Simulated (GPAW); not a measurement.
# TaC (Fm-3m) in GPAW: settings compared, part 2 of 3

GPAW 26.7.0.

### Step 4. Band structure, PBEsol, spin-orbit coupling, no magnetisation

Input file run.py:

```python
import numpy as np
import spglib
from ase import Atoms
from ase.dft.bandgap import bandgap
from ase.io import read, write
from ase.units import GPa
from gpaw import GPAW, PW, setup_paths
from gpaw.spinorbit import soc_eigenstates

setup_paths.insert(0, '.')

atoms = read('TaC.cif')
cell, positions, numbers = spglib.find_primitive(
    (atoms.cell[:], atoms.get_scaled_positions(), atoms.numbers), symprec=1e-4)
atoms = Atoms(numbers, cell=cell, scaled_positions=positions, pbc=True)

calc = GPAW(mode=PW(800),
            xc='PBEsol',
            kpts={'size': (8, 8, 8), 'gamma': True},
            occupations={'name': 'fermi-dirac', 'width': 0.05},
            nbands=19,
            convergence={'density': 1e-05, 'energy': 1e-05},
            maxiter=150,
            txt='gpaw.txt')
atoms.calc = calc
energy = atoms.get_potential_energy()
forces = atoms.get_forces()
stress = atoms.get_stress()
calc.write('gs.gpw')
write('result.traj', atoms)
print(f'Energy: {energy:.6f} eV')
print('Forces (eV/A):')
print(forces.round(4))
print('Stress (GPa):', (stress / GPa).round(3))
print('Fermi level:', round(calc.get_fermi_level(), 4), 'eV')
print(f'Gap: {bandgap(calc)[0]:.4f} eV, direct: {bandgap(calc, direct=True)[0]:.4f} eV')

path = atoms.cell.bandpath('GXWKGLUWLK,UX', npoints=80, eps=1e-4)
bs_calc = calc.fixed_density(kpts=path, symmetry='off', nbands=28,
                             convergence={'bands': 'CBM+6.0', 'eigenstates': 1e-6}, txt='bands.txt')
bs = bs_calc.band_structure()
bs.write('bs.json')
print(f'Gap on the path: {bandgap(bs_calc)[0]:.4f} eV')

soc = soc_eigenstates(bs_calc, theta=90, phi=45)
np.savetxt('soc_bands.dat', soc.eigenvalues(), fmt='%.4f')
mesh = soc_eigenstates('gs.gpw', theta=90, phi=45)
np.savetxt('soc_mesh.dat', mesh.eigenvalues(), fmt='%.4f')
print('Fermi level with spin-orbit coupling:', round(mesh.fermi_level, 4), 'eV')
```

Input file TaC.cif:

```cif
data_TaC
_cell_length_a 4.44600000
_cell_length_b 4.44600000
_cell_length_c 4.44600000
_cell_angle_alpha 90.00000000
_cell_angle_beta 90.00000000
_cell_angle_gamma 90.00000000
_space_group_name_H-M_alt 'Fm-3m'
_space_group_name_Hall '-F 4 2 3'
_space_group_IT_number 225
loop_
_space_group_symop_operation_xyz
'x,y,z'
'-x,-y,-z'
'-y,x,z'
'y,-x,-z'
'-x,-y,z'
'x,y,-z'
'y,-x,z'
'-y,x,-z'
'x,-y,-z'
'-x,y,z'
'-y,-x,-z'
'y,x,z'
'-x,y,-z'
'x,-y,z'
'y,x,-z'
'-y,-x,z'
'z,x,y'
'-z,-x,-y'
'z,-y,x'
'-z,y,-x'
'z,-x,-y'
'-z,x,y'
'z,y,-x'
'-z,-y,x'
'-z,x,-y'
'z,-x,y'
'-z,-y,-x'
'z,y,x'
'-z,-x,y'
'z,x,-y'
'-z,y,x'
'z,-y,-x'
'y,z,x'
'-y,-z,-x'
'x,z,-y'
'-x,-z,y'
'-y,z,-x'
'y,-z,x'
'-x,z,y'
'x,-z,-y'
'-y,-z,x'
'y,z,-x'
'-x,-z,-y'
'x,z,y'
'y,-z,-x'
'-y,z,x'
'x,-z,y'
'-x,z,-y'
'x,y+1/2,z+1/2'
'-x,-y+1/2,-z+1/2'
'-y,x+1/2,z+1/2'
'y,-x+1/2,-z+1/2'
[... 63 lines left out ...]
'-z+1/2,y,-x+1/2'
'z+1/2,-x,-y+1/2'
'-z+1/2,x,y+1/2'
'z+1/2,y,-x+1/2'
'-z+1/2,-y,x+1/2'
'-z+1/2,x,-y+1/2'
'z+1/2,-x,y+1/2'
'-z+1/2,-y,-x+1/2'
'z+1/2,y,x+1/2'
'-z+1/2,-x,y+1/2'
'z+1/2,x,-y+1/2'
'-z+1/2,y,x+1/2'
'z+1/2,-y,-x+1/2'
'y+1/2,z,x+1/2'
'-y+1/2,-z,-x+1/2'
'x+1/2,z,-y+1/2'
'-x+1/2,-z,y+1/2'
'-y+1/2,z,-x+1/2'
'y+1/2,-z,x+1/2'
'-x+1/2,z,y+1/2'
'x+1/2,-z,-y+1/2'
'-y+1/2,-z,x+1/2'
'y+1/2,z,-x+1/2'
'-x+1/2,-z,-y+1/2'
'x+1/2,z,y+1/2'
'y+1/2,-z,-x+1/2'
'-y+1/2,z,x+1/2'
'x+1/2,-z,y+1/2'
'-x+1/2,z,-y+1/2'
'x+1/2,y+1/2,z'
'-x+1/2,-y+1/2,-z'
'-y+1/2,x+1/2,z'
'y+1/2,-x+1/2,-z'
'-x+1/2,-y+1/2,z'
'x+1/2,y+1/2,-z'
'y+1/2,-x+1/2,z'
'-y+1/2,x+1/2,-z'
'x+1/2,-y+1/2,-z'
'-x+1/2,y+1/2,z'
'-y+1/2,-x+1/2,-z'
'y+1/2,x+1/2,z'
'-x+1/2,y+1/2,-z'
'x+1/2,-y+1/2,z'
'y+1/2,x+1/2,-z'
'-y+1/2,-x+1/2,z'
'z+1/2,x+1/2,y'
'-z+1/2,-x+1/2,-y'
'z+1/2,-y+1/2,x'
'-z+1/2,y+1/2,-x'
'z+1/2,-x+1/2,-y'
'-z+1/2,x+1/2,y'
'z+1/2,y+1/2,-x'
'-z+1/2,-y+1/2,x'
'-z+1/2,x+1/2,-y'
'z+1/2,-x+1/2,y'
'-z+1/2,-y+1/2,-x'
'z+1/2,y+1/2,x'
'-z+1/2,-x+1/2,y'
'z+1/2,x+1/2,-y'
'-z+1/2,y+1/2,x'
'z+1/2,-y+1/2,-x'
'y+1/2,z+1/2,x'
'-y+1/2,-z+1/2,-x'
'x+1/2,z+1/2,-y'
'-x+1/2,-z+1/2,y'
'-y+1/2,z+1/2,-x'
'y+1/2,-z+1/2,x'
'-x+1/2,z+1/2,y'
'x+1/2,-z+1/2,-y'
'-y+1/2,-z+1/2,x'
'y+1/2,z+1/2,-x'
'-x+1/2,-z+1/2,-y'
'x+1/2,z+1/2,y'
'y+1/2,-z+1/2,-x'
'-y+1/2,z+1/2,x'
'x+1/2,-z+1/2,y'
'-x+1/2,z+1/2,-y'
loop_
_atom_site_label
_atom_site_type_symbol
_atom_site_symmetry_multiplicity
_atom_site_Wyckoff_symbol
_atom_site_fract_x
_atom_site_fract_y
_atom_site_fract_z
_atom_site_occupancy
Ta1 Ta 4 a 0.0000000000 0.0000000000 0.0000000000 1
C1 C 4 b 0.5000000000 0.0000000000 0.0000000000 1
```

Potentials or basis: PAW data sets generated in the run's folder for this functional, pw.

On the command line:

```sh
gpaw-setup -f PBEsol C Ta
OMP_NUM_THREADS=1 python run.py
```

gpaw.txt:

```text
__  _  _
 | _ |_)|_||  |
 |__||  | ||/\| - 26.7.0

Input parameters:
  mode=PW(ecut=800.0),
  convergence={'density': 1e-05, 'energy': 1e-05},
  kpts=MonkhorstPack(size=(8, 8, 8), gamma=True),
  maxiter=150,
  nbands=19,
  occupations=Occupations(name='fermi-dirac', width=0.05),
  xc=XC(name='PBEsol')

Diagonalizing LCAO Hamiltonian
Converting LCAO to pw mode

              C

       Ta

Atoms  # Å, Bohr magnetons
|   | symbol |        x |        y |        z |    initial magnetic moments |
|---|--------|----------|----------|----------|-----------------------------|
| 0 |     Ta | 0.000000 | 0.000000 | 0.000000 | ( 0.0000,  0.0000,  0.0000) |
| 1 |      C | 2.223000 | 2.223000 | 2.223000 | ( 0.0000,  0.0000,  0.0000) |

Unit cell  # Å
| periodic |        x |        y |        z |  lengths |    angles |
|----------|----------|----------|----------|----------|-----------|
|      yes | 0.000000 | 2.223000 | 2.223000 | 3.143797 | 60.000000 |
|      yes | 2.223000 | 0.000000 | 2.223000 | 3.143797 | 60.000000 |
|      yes | 2.223000 | 2.223000 | 0.000000 | 3.143797 | 60.000000 |

Number of symmetries: 48
Symmetry operations  # r_c * U_cc + t_c -> r_c
|    | kind |            matrix            |
|----|------|------------------------------|
|  0 |  σ   |  1, 0, 0,  1, 0,-1,  1,-1, 0 |
|  1 |  C2  |  1, 0, 0,  1,-1, 0,  1, 0,-1 |
|  2 |  E   |  1, 0, 0,  0, 1, 0,  0, 0, 1 |
|  3 |  σ   |  1, 0, 0,  0, 0, 1,  0, 1, 0 |
|  4 |  C4  |  1, 0,-1,  1, 0, 0,  1,-1, 0 |
|  5 |  S6  |  1, 0,-1,  1,-1, 0,  1, 0, 0 |
|  6 |  σ   |  1, 0,-1,  0, 1,-1,  0, 0,-1 |
|  7 |  C3  |  1, 0,-1,  0, 0,-1,  0, 1,-1 |
|  8 |  S6  |  1,-1, 0,  1, 0, 0,  1, 0,-1 |
[... 153 lines left out ...]
  Fourier metric: weight=20.0, sigma=0.015

occupation numbers:
  Fermi-Dirac:
    width: 0.0500  # eV

poisson solver:
  ecut: 6400.0  # eV

xc functional:
  name: PBEsol with 2 nearest neighbor stencil

convergence criteria:
[... 6 lines left out ...]
|iter     | |      energy | eigst |  dens |
|---------|-|-------------|-------|-------|
|iter:   1| |  -23.502643 | +0.04 |       |
|iter:   2| |  -22.940180 | -2.59 | -0.86 |
|iter:   3| |  -21.570714 | -1.55 | -0.93 |
|iter:   4| |  -21.581934 | -3.42 | -1.71 |
|iter:   5| |  -21.589148 | -3.49 | -1.95 |
|iter:   6| |  -21.589141 | -5.66 | -3.16 |
|iter:   7| |  -21.589145c| -7.30 | -3.80 |
|iter:   8| |  -21.589146c| -8.08c| -4.34 |
|iter:   9| |  -21.589146c| -9.81c| -5.52c|

Converged in 9 steps
Energy contributions relative to reference atoms: (reference = -425069.102274)

Energy contributions:
  Kinetic:          17.849587
  Coulomb:         -18.850759
  Zero:             -0.169246
  External:          0.000000
  Xc:              -20.414971
  Entropy:          -0.007513
  Spinorbit:         0.000000
  ----------------------------
  Free energy:     -21.592902
  Extrapolated:    -21.589146

dipole moment: (-15.981129, -15.981129, -15.981129)  # |e|*Ang

Fermi level: 14.263
Eigenvalues  # (at kpt = [0.000, 0.000, 0.000])
| band index |      eig [eV] | occ [0-2] |
|------------|---------------|-----------|
|          0 |       -54.464 |     2.000 |
|        ... |               |           |
|          3 |       -20.934 |     2.000 |
|          4 |        -0.695 |     2.000 |
|          5 |        12.716 |     2.000 |
|          6 |        12.716 |     2.000 |
|          7 |        12.716 |     2.000 |
|          8 |        13.626 |     2.000 |
[... 8 lines left out ...]
|         17 |        38.085 |     0.000 |
|         18 |        40.589 |     0.000 |

No gap
No difference between direct/indirect transitions

Forces  # eV/Ang
|       x |        y |        z |
|---------|----------|----------|
| 0.00000 |  0.00000 | -0.00000 |  # Ta   0
| 0.00000 | -0.00000 | -0.00000 |  # C    1

Stress tensor  # eV/Ang^3
|         x |         y |         z |
|-----------|-----------|-----------|
|  0.006027 | -0.000000 | -0.000000 |
| -0.000000 |  0.006027 | -0.000000 |
| -0.000000 | -0.000000 |  0.006027 |

# Writing to gs.gpw (mode='')
```

stdout:

```text
Energy: -21.589146 eV
Forces (eV/A):
[[ 0.  0. -0.]
 [ 0. -0. -0.]]
Stress (GPa): [ 0.966  0.966  0.966 -0.    -0.    -0.   ]
Fermi level: 14.2634 eV
Gap: 0.0000 eV, direct: 0.0000 eV
Gap on the path: 0.0000 eV
Fermi level with spin-orbit coupling: 14.2647 eV
```

bands.txt:

```text
Diagonalizing LCAO Hamiltonian
Converting LCAO to pw mode
convergence criteria:
- Maximum integral of absolute [eigenst]ate change: 1e-06 eV^2 / valence electron
maximum number of iterations: 150

SCF iterations
|iter     | |      energy | eigst |  dens |
|---------|-|-------------|-------|-------|
|iter:   1| |             | +0.37 |       |
[... 84 lines left out ...]
         [0.40277778, 0.40277778, 0.69444444],
         [0.38888889, 0.38888889, 0.72222222],
         [0.375     , 0.375     , 0.75      ],
         [0.625     , 0.25      , 0.625     ],
         [0.59375   , 0.1875    , 0.59375   ],
         [0.5625    , 0.125     , 0.5625    ],
         [0.53125   , 0.0625    , 0.53125   ],
         [0.5       , 0.        , 0.5       ]])),
  maxiter=150,
  nbands=28,
  occupations=Occupations(name='fermi-dirac', width=0.05),
  symmetry=Symmetry(point_group=False, time_reversal=False),
  xc=XC(name='PBEsol')
```

Run time: 25 s. Hardware: 1 thread of Intel Xeon 6975P-C (Granite Rapids), shared host; peak memory 0.27 GiB.

What came out:

```
Free energy             : -21.5929 eV
Pressure                : -1.0 GPa
Band gap along the path : none (metal or under the smearing width)
```

Levels at the corners of the path, in eV from the Fermi level:
| point | band 13 | band 14 | band 15 | band 16 | band 17 | band 18 | band 19 | band 20 | band 21 | band 22 |
| --- | --- | --- | --- | --- | --- | --- | --- | --- | --- | --- |
| Γ | -1.71 | -1.71 | -1.33 | -1.33 | -0.82 | -0.82 | -0.53 | -0.53 | -0.53 | -0.53 |
| X | -4.80 | -4.80 | -2.04 | -2.04 | -1.56 | -1.56 | 2.40 | 2.40 | 3.65 | 3.65 |
| W | -5.48 | -5.48 | -4.77 | -4.77 | 1.44 | 1.44 | 1.44 | 1.44 | 3.89 | 3.89 |
| K | -4.99 | -4.99 | -3.93 | -3.93 | -0.80 | -0.80 | 2.90 | 2.90 | 3.83 | 3.83 |
| Γ | -1.71 | -1.71 | -1.33 | -1.33 | -0.82 | -0.82 | -0.53 | -0.53 | -0.53 | -0.53 |
| L | -5.74 | -5.74 | -5.61 | -5.61 | 2.47 | 2.47 | 2.51 | 2.51 | 3.62 | 3.62 |
| U | -4.99 | -4.99 | -3.93 | -3.93 | -0.80 | -0.80 | 2.90 | 2.90 | 3.83 | 3.83 |
| W | -5.48 | -5.48 | -4.77 | -4.77 | 1.44 | 1.44 | 1.44 | 1.44 | 3.89 | 3.89 |
| L | -5.74 | -5.74 | -5.61 | -5.61 | 2.47 | 2.47 | 2.51 | 2.51 | 3.62 | 3.62 |
| K | -4.99 | -4.99 | -3.93 | -3.93 | -0.80 | -0.80 | 2.90 | 2.90 | 3.83 | 3.83 |
| U | -4.99 | -4.99 | -3.93 | -3.93 | -0.80 | -0.80 | 2.90 | 2.90 | 3.83 | 3.83 |
| X | -4.80 | -4.80 | -2.04 | -2.04 | -1.56 | -1.56 | 2.40 | 2.40 | 3.65 | 3.65 |

Caveat: spin-orbit coupling was added after a scalar SCF, so levels and gaps hold it while energy, forces, pressure and moments don't; this program's spin-orbit splittings come out too wide for heavy elements.

(Part 2 of 3 ends here.)
